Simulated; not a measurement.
**NaLuS2: all-electron results**

```
Na Lu S
1.0
     1.94545    1.12321    6.61667
    -1.94545    1.12321    6.61667
     0.00000   -2.24641    6.61667
Na Lu S
1 1 2
Cartesian
  0.0000 0.0000 0.0000
  0.0000 0.0000 9.9250
  0.0000 0.0000 4.7930
  0.0000 0.0000 15.0570
```

Atoms are numbered in the order listed.

The structure is an experimental refinement, used without relaxation.

Spin–orbit coupling is left out, though it moves levels of the heavy atoms by tenths of an eV or more.

Levels of theory: DFT, PBE, all-electron LAPW, scalar-relativistic; DFT, PBE, PAW with the program's default frozen-core files, scalar-relativistic; DFT, PBE, all-electron PAW with datasets made for the crystal, scalar-relativistic.

For LAPW: a Γ-centred 7×7×7 k mesh, Fermi–Dirac smearing of 0.03 eV, basis error target 0.5 meV/atom, no spin polarisation. PAW takes a cutoff of 420 eV at this cell. The crystal-made all-electron datasets (AE datasets) take a cutoff of 340 eV at this cell. The runs share mesh, smearing and spin set-up. Values come from LAPW unless marked.

No spin–orbit coupling: at heavy atoms the gradients can be off by tens of per cent for that reason.

- Bader charges (from the PAW run): Na1 +0.85, Lu2 +1.91, S3 -1.38 e
- Band gap: 2.28 eV, indirect from Γ to F (0.5, 0, 0.5)
- Smallest direct gap on the path: 3.24 eV
- Pressure at this cell: 0.82 GPa
- Löwdin charges (with 0.10 e of the cell spilling out of the atomic basis, so their sizes and signs hang on that basis): Na1 0.69, Lu2 0.59, S3 -0.59 e
- Field gradients Vzz (crystal-made datasets): Na1 -0.22 (η = 0.00), Lu2 2.79 (η = 0.00), S3 -0.13 (η = 0.00) in 10²¹ V/m²
- Volume per atom: 21.69 Å³

Predict this quantity. Largest force.

0.021 eV/Å on S3.

Stress xx, yy, zz (compression positive): what does the calculation give?

0.77, 0.77, 0.92 GPa.

Timing: 3 timed runs behind this (inputs of 4 atoms) took 38 to 66 s of wall time each, on one thread (processor not recorded). The program was a development build.
